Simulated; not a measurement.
How settings move the G0W0 gap of Zn₂SeS (P-4m2)

Zn₂SeS (P-4m2) from a database structure, relaxed with r2SCAN; one-shot G0W0 without spin-orbit coupling. (Simulation; spin polarisation is off.)

```xyz
4
Lattice="3.9091 0.0000 0.0000 0.0000 3.9091 0.0000 0.0000 0.0000 5.5226" Properties=species:S:1:pos:R:3 pbc="T T T"
Zn    1.9545    0.0000    4.2133
Zn    0.0000    1.9545    1.3094
Se    0.0000    0.0000    2.7613
S     1.9545    1.9545    0.0000
```

Gaps are read over the mesh points alone. G0W0 here is at a finite number of bands, screening cutoff and k mesh, not at the basis limit.
```json
{"start": "r2SCAN", "potentials": "PAW", "frequency model": "contour deformation", "mesh": "4×4×2", "empty bands": "137", "screening cutoff (eV)": "80", "Kohn-Sham gap (eV)": "2.16", "G0W0 gap (eV)": "3.01", "rough cost": "80 core-seconds"}
{"start": "r2SCAN", "potentials": "PAW", "frequency model": "contour deformation", "mesh": "4×4×2", "empty bands": "317", "screening cutoff (eV)": "140", "Kohn-Sham gap (eV)": "2.16", "G0W0 gap (eV)": "2.97", "rough cost": "6 core-minutes"}
{"start": "r2SCAN", "potentials": "PAW", "frequency model": "contour deformation", "mesh": "4×4×2", "empty bands": "583", "screening cutoff (eV)": "210", "Kohn-Sham gap (eV)": "2.16", "G0W0 gap (eV)": "2.97", "rough cost": "20 core-minutes"}
{"start": "HSE06", "potentials": "PAW", "frequency model": "contour deformation", "mesh": "4×4×2", "empty bands": "317", "screening cutoff (eV)": "140", "Kohn-Sham gap (eV)": "2.77", "G0W0 gap (eV)": "3.27", "rough cost": "10 core-minutes"}
{"start": "LDA", "potentials": "PAW", "frequency model": "contour deformation", "mesh": "4×4×2", "empty bands": "317", "screening cutoff (eV)": "140", "Kohn-Sham gap (eV)": "1.36", "G0W0 gap (eV)": "2.53", "rough cost": "5 core-minutes"}
{"start": "PBE", "potentials": "PAW", "frequency model": "contour deformation", "mesh": "4×4×2", "empty bands": "317", "screening cutoff (eV)": "140", "Kohn-Sham gap (eV)": "1.61", "G0W0 gap (eV)": "2.67", "rough cost": "5 core-minutes"}
{"start": "r2SCAN", "potentials": "PAW", "frequency model": "Godby-Needs pole", "mesh": "4×4×2", "empty bands": "317", "screening cutoff (eV)": "140", "Kohn-Sham gap (eV)": "2.16", "G0W0 gap (eV)": "2.95", "rough cost": "5 core-minutes"}
{"start": "r2SCAN", "potentials": "PAW", "frequency model": "contour deformation", "mesh": "6×6×4", "empty bands": "137", "screening cutoff (eV)": "80", "Kohn-Sham gap (eV)": "2.17", "G0W0 gap (eV)": "3.05", "rough cost": "9 core-minutes"}
{"start": "r2SCAN", "potentials": "norm-conserving", "frequency model": "contour deformation", "mesh": "4×4×2", "empty bands": "317", "screening cutoff (eV)": "140", "Kohn-Sham gap (eV)": "2.18", "G0W0 gap (eV)": "2.98", "rough cost": "15 core-minutes"}
```

The quasiparticle gap on this mesh is 2.97 eV (direct at Γ), against 2.16 eV from r2SCAN: +0.81 eV. Renormalisation factors Z lie between 0.76 and 0.81.

Raising bands and cutoff together moves the gap by -0.04 eV (80 to 140 eV), then 0.00 eV (140 to 210 eV); the last step is small, which bounds nothing strictly. Starting from HSE06 (2.77 eV against r2SCAN's 2.16 eV) gives 3.27 eV, +0.30 eV from G0W0@r2SCAN at the same screening cutoff. Starting from LDA (1.36 eV against r2SCAN's 2.16 eV) gives 2.53 eV, -0.44 eV from G0W0@r2SCAN at the same screening cutoff. Starting from PBE (1.61 eV against r2SCAN's 2.16 eV) gives 2.67 eV, -0.30 eV from G0W0@r2SCAN at the same screening cutoff. The Godby-Needs plasmon pole differs from contour deformation by -0.02 eV. A 6×6×4 mesh in place of 4×4×2 changes the opening over r2SCAN by +0.04 eV (the gap on the mesh by +0.04 eV). Norm-conserving potentials (wave cutoff 1306 eV against 500 eV) shift the quasiparticle gap by +0.01 eV and the r2SCAN gap by +0.02 eV. r2SCAN runs take a wave cutoff of 500 eV.

With a shallow d shell on the cation, G0W0 converges slowly in bands and cutoff, so these values are in doubt.

Hardware used for the timed runs behind this: 2 threads of Arm Neoverse V1. The hosts were shared, and the program was a development build.
